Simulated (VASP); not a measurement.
The system is TbO2.

```
Tb O
1.0
     0.00000    2.61000    2.61000
     2.61000    0.00000    2.61000
     2.61000    2.61000    0.00000
Tb O
1 2
Direct
  0.00000 0.00000 0.00000
  0.75000 0.75000 0.75000
  0.25000 0.25000 0.25000
```

Program: VASP 6.6.1. Alike in all runs: task band structure; potentials or basis VASP PAW PBE potentials, release 64 (Tb, O); spin collinear, ferromagnetic start; cell as given; k mesh 7 × 7 × 7; cutoff (eV) 520; smearing fermi-dirac 0.05 eV.

Task: Order these runs on this cell by their pressure, lowest first.
A. level BLYP
B. level SCAN
C. level RPBE
D. level r2SCAN
E. level PW91

Result: B (4.7 GPa), D (6.4 GPa), E (13.5 GPa), C (17.8 GPa), A (20.7 GPa).

Caveats: the magnetic or orbital state may not be the lowest; the PAW data sets were made with another functional, which shifts forces and pressure a little.

Timing: 5 timed runs behind this (inputs of 3 atoms) took 2.9 to 11 min of wall time each (median 5 min), on one MPI rank of Intel Xeon 6975P-C (Granite Rapids). The hosts were shared with other jobs.
